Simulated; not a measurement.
**Si3N4 and its denser forms**

All numbers below come from DFT PBE, scalar-relativistic, plane waves, PAW. All cells share a 420 eV cutoff and Γ-centred k meshes spaced at most about 0.3 Å⁻¹ (about 0.25 or finer for metals, 2π included). No spin polarisation.

All energies are static (0 K, no zero-point motion). All cells are relaxed at this level.

```json
{"form": "A", "space group": "P6_3/m (No. 176)", "conventional cell": "a = 7.663 Å, c = 2.927 Å", "V (Å³/atom)": "10.63", "E over A (meV/atom)": "0"}
{"form": "B", "space group": "I-43d (No. 220)", "conventional cell": "a = 6.490 Å", "V (Å³/atom)": "9.76", "E over A (meV/atom)": "99"}
{"form": "C", "space group": "Fd-3m (No. 227)", "conventional cell": "a = 7.789 Å", "V (Å³/atom)": "8.44", "E over A (meV/atom)": "143"}
{"form": "D", "space group": "Pm-3m (No. 221)", "conventional cell": "a = 3.830 Å", "V (Å³/atom)": "8.02", "E over A (meV/atom)": "1069"}
```

Q: Estimate the pressure at which each denser form shown overtakes A in enthalpy, neglecting compression, and say which comes first.

A: With H = E + PV and fixed volumes, the enthalpies cross at P = ΔE/(V_A − V) for a denser form of volume V). For B: 0.099 eV / 0.87 Å³ = 0.1138 eV/Å³ = 18 GPa. For C: 0.143 eV / 2.19 Å³ = 0.0653 eV/Å³ = 10 GPa. For D: 1.069 eV / 2.61 Å³ = 0.4096 eV/Å³ = 66 GPa. (1 eV/Å³ = 160.2 GPa.) C comes first. From C the next step is to D, at (1.069 − 0.143) eV / 0.42 Å³, about 353 GPa by the same rule. The more open form is usually the softer one, so ΔV shrinks under load and the true crossing tends to lie higher; dense phases that weren't computed may step in before it.

Q: How much more entropy per atom would B need to be favoured over A at 300 K and zero pressure?

A: ΔS = ΔE/T = 0.099 eV / 300 K, and with k_B = 8.617×10⁻⁵ eV/K that is 3.8 k_B per atom. Vibrational entropies of polymorphs differ by a few tenths of k_B per atom as a rule, so this is out of reach.

Origin: A, reached from a measured cell (COD), among other starts; B, reached from a cell as deposited in COD, among other starts; C, reached from a Materials Project cell, among other starts; D, invented.

A, the β phase, is lowest in energy of the four, and compression favours C, the spinel (γ) phase, in line with the known high-pressure chemistry of silicon nitride. β-Si3N4 is an open network of SiN4 tetrahedra with nearly planar, three-coordinate nitrogen. In the spinel, two thirds of the silicon becomes octahedral and all nitrogen four-coordinate, so the atoms pack far better at the cost of longer, individually weaker Si–N bonds.

B has no pressure window within this set: by the time it would overtake A, C already lies lower. Its modest densification suggests a rearranged tetrahedral network, which pays for distortion without the volume gain of higher coordination. D shows that density alone is not enough, since it is only slightly more compact than C yet lies 1069 meV/atom above A. Its cell would fit a rock-salt arrangement with ordered silicon vacancies, which would force some nitrogen into unfavourable coordination. Whether C survives decompression depends on the barriers to back-transformation, which these energies don't address.
